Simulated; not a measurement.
TiNi: the effect of strain

The system is TiNi.

```
CELL_PARAMETERS angstrom
2.88370 0.00000 0.00000
0.00000 4.10620 0.00000
-0.64457 0.00000 4.43777
ATOMIC_POSITIONS crystal
Ni 0.03870 0.75000 0.17480
Ni 0.96130 0.25000 0.82520
Ti 0.58870 0.25000 0.28160
Ti 0.41130 0.75000 0.71840
```

Alike in all runs:

| Quantity | Value |
| --- | --- |
| Program | unnamed code |
| Task | band structure |
| Functional | PBEsol |
| Potentials or basis | built-in PAW |
| Cutoff | 420 eV (not typed: the program's choice for these potentials) |
| k mesh | 8 × 6 × 5 |
| Occupations | fermi-dirac, width 0.05 eV |
| Spin | collinear spin, ferromagnetic start |
| Starting moments | [1.0, 1.0, 1.0, 1.0] μB |
| Kind of strain | uniaxial |
| Path | [["G", "Y", "H", "C", "E", "M1", "A", "X", "H1"], ["M", "D", "Z"], ["Y", "D"]] |
| Points for each segment of the path | 14 |

```tsv
strain	pressure (GPa)	largest force (eV/Å)
-0.04	?	?
-0.02	-2.6	0.08
-0.01	-4.3	0.11
0	-5.9	0.14
0.01	-7.4	0.17
0.02	-8.8	0.20
0.04	-11.3	0.26
```

Q: What does the run with strain -0.04 give?

A: Pressure 1.2 GPa; largest force 0.13 eV/Å.

Worked out: A parabola through the other rows of the pressure, of slope -195 GPa per unit of strain there, extrapolates to 1.1 GPa, against the run's 1.2. A straight line through the other rows of the largest force, of slope 3 eV/Å per unit of strain, extrapolates to 0.02 eV/Å, against the run's 0.13.

Caveats: the PAW data sets come from PBE, with cores solved anew for the run's functional, which leaves a small shift of forces and pressure; the starting moments weren't kept.

Run times: 7 timed runs behind this (PBEsol band structure; inputs of 4 atoms) took 44 to 59 s of wall time each (median 54 s), on 2 threads of Intel Xeon at 2.5 GHz (Skylake/Cascade Lake). Launch command: `dft run input.yaml --threads 2 --pin off --max-ram 5632MiB --backend cpu --events-out ev --progress --plain --runs-dir out`. The hosts were shared with other jobs. The program was a development build.
